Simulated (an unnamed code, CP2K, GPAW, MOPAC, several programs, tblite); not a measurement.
## Many methods on one cell: ZrS2 (P-3m1)

ZrS2 (P-3m1) from a database structure, relaxed with r2SCAN+rVV10 in the unnamed code, was computed with several methods. Space group P-3m1 (No. 164), trigonal; conventional cell a = 3.674 Å, c = 5.857 Å, 22.83 Å³ an atom. Zr is surrounded by 6 S at 2.57 Å; S is surrounded by 3 Zr at 2.57 Å. The values are computed, spin-unpolarised, and not measurements.

```
Zr S
1.0
     3.67436    0.00000    0.00000
    -1.83718    3.18209    0.00000
     0.00000    0.00000    5.85714
Zr S
1 2
Direct
  0.00000 0.00000 0.00000
  0.66667 0.33333 0.75376
  0.33333 0.66667 0.24624
```

Gaps and times are for a single point on this cell; volume and bulk modulus come from each method's own relaxation or energy curve at fixed shape, which is too stiff where a cell has free coordinates or axes. Times are rough, from shared hosts (Arm Neoverse V1), and each method has its own mesh and cell size. A double dagger marks a value from a curve with shape and coordinates held. PM7 (MOPAC) and PM6 (MOPAC): levels, charges or heat of formation failed a check of plausibility, so no values are given. A star marks a curve whose lowest point is an end point. PM6 (MOPAC), PM7 (MOPAC), GFN1-xTB (tblite), GFN2-xTB (tblite) treat a cluster of cells at its zone centre, which samples few k points: where these miss a band edge, the gap comes out too large for that reason alone. Gaps from k meshes are read at a limited set of points (mesh, symmetry points, PBE's band edges), so each method's own least gap may be somewhat smaller. xTB and the PM methods were fitted mostly to molecules, and can miss a solid's gap by electronvolts. Minimal bases can be far off for gaps. Curves at held shape can't give the bulk modulus of a layered or molecular crystal, so none is listed. GLLB-SC's gap includes the derivative discontinuity. d marks a direct gap, i an indirect one (no mark: not told apart), a dash a value that wasn't computed or didn't pass its checks.

```
                              method              kind  gap (eV)  own volume (Å³/atom)  bulk modulus (GPa)  atoms computed  processor time
light PBE (260 eV and a coarse mesh)  light plane-wave    0.86 i                     –                   –               3          0.99 s
                   GFN1-xTB (tblite)     tight binding      0.70                22.49‡                   –              54               –
                                 PBE         semilocal    0.88 i                     –                   –               3           4.8 s
                   GFN2-xTB (tblite)     tight binding      0.67               25.34*‡                   –              54               –
                      PBE/SZV (CP2K)       small basis    0.53 i                21.09‡                   –               3               –
                              r2SCAN         semilocal    1.18 i                     –                   –               3            12 s
                     PBE/DZVP (CP2K)       small basis    0.84 i                22.95‡                   –               3               –
                         PM7 (MOPAC)    semi-empirical         –                     –                   –              54               –
                      GLLB-SC (GPAW)   model potential      1.97                     –                   –               3               –
              PBE/single zeta (GPAW)       small basis    0.81 i                     –                   –               3               –
                         PM6 (MOPAC)    semi-empirical         –                     –                   –              54               –
```

Against r2SCAN (1.18 eV) and with closed or daggered gaps left aside, the nearest gap at the points sampled is that of PBE (-0.30 eV) and the farthest that of GLLB-SC (GPAW) (+0.79 eV). r2SCAN is only a yardstick of convenience: semilocal gaps usually lie below measured ones, which GLLB-SC and hybrids aim to mend.
